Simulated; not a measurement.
The system is ThS.

```
CELL_PARAMETERS angstrom
0.00000 2.84100 2.84100
2.84100 0.00000 2.84100
2.84100 2.84100 0.00000
ATOMIC_POSITIONS crystal
Th 0.00000 0.00000 0.00000
S 0.50000 0.50000 0.50000
```

Program: an electronic-structure code. Alike in all runs: task band structure; potentials or basis built-in PAW; cell as given; smearing fermi-dirac 0.05 eV.

Task: Order these runs on this cell by their pressure, lowest first.
A. level PBEsol; spin off; k mesh 8 × 8 × 8; cutoff (eV) 420
B. level LDA; spin off; k mesh 8 × 8 × 8; cutoff (eV) 420
C. level r2SCAN; spin SOC, no magnetisation; k mesh 6 × 6 × 6; cutoff (eV) 500

Result: B (-3.6 GPa), A (-1.8 GPa), C (2.9 GPa).

Caveats: the PAW data sets come from PBE, with cores solved anew for the run's functional, which leaves a small shift of forces and pressure; the magnetic or orbital state may not be the lowest (some runs).

Run times: 3 timed runs behind this (inputs of 2 atoms) needed 1.7 to 37 s of wall time each, on 2 threads of Arm Neoverse V2. The hosts were shared, so the times are rough. The program was a development build.
